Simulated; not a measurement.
Set up this calculation, as the native input.

| Quantity | Value |
| --- | --- |
| Task | relaxation of cell and atoms |
| Functional | PBEsol |
| Potentials or basis | all-electron LAPW, scalar-relativistic |
| Basis error allowed | 0.001 eV/atom |
| k mesh | 10 × 10 × 10 |
| Occupations | fermi-dirac, width 0.05 eV |
| Spin | no spin polarisation |
| Target pressure | 30 GPa |

Crystal: TaC.

```
CELL_PARAMETERS angstrom
0.00000 2.22300 2.22300
2.22300 0.00000 2.22300
2.22300 2.22300 0.00000
ATOMIC_POSITIONS crystal
Ta 0.00000 0.00000 0.00000
C 0.50000 0.50000 0.50000
```

These files were run (other wordings do the same):

input.yaml

```yaml
crystal:
  lattice:
    - [0.0, 2.223, 2.223]
    - [2.223, 0.0, 2.223]
    - [2.223, 2.223, 0.0]
  atoms:
    - { symbol: Ta, position: [0.0, 0.0, 0.0] }
    - { symbol: C, position: [0.5, 0.5, 0.5] }
kpoints:
  mp_grid: { grid: [10, 10, 10] }
scf:
  occupations: { method: fermi_dirac, width: 0.05 }
hamiltonian:
  xc: pbesol
  pseudopotentials: { kind: all_electron, lapw: { basis_error: 0.001 } }
output:
  forces: true
  stress: true
relax:
  f_tol: 0.02
  max_steps: 60
  cell: { p_target: 30 }
```

Potentials or basis: all-electron LAPW, scalar-relativistic.

Command:

```console
$ dft run input.yaml --threads 1 --pin off --max-ram 3072MiB --backend cpu --events-out ev --progress --plain --runs-dir out
```

Results of the run:

- Relaxed volume: 10.14 Å³/atom
- Relaxed cell: a = 3.061 Å, b = 3.061 Å, c = 3.061 Å, α = 60.00°, β = 60.00°, γ = 60.00°
- Space group after relaxing (to 0.05 Å): Fm-3m (No. 225)
- Energy change on relaxing (the enthalpy is what falls): +69.2 meV/atom
- Ionic steps: 6
- Pressure after relaxing: 30.0 GPa

Run time: 68 s on 1 thread of Arm Neoverse N1, on a shared host, peak memory 0.34 GiB.
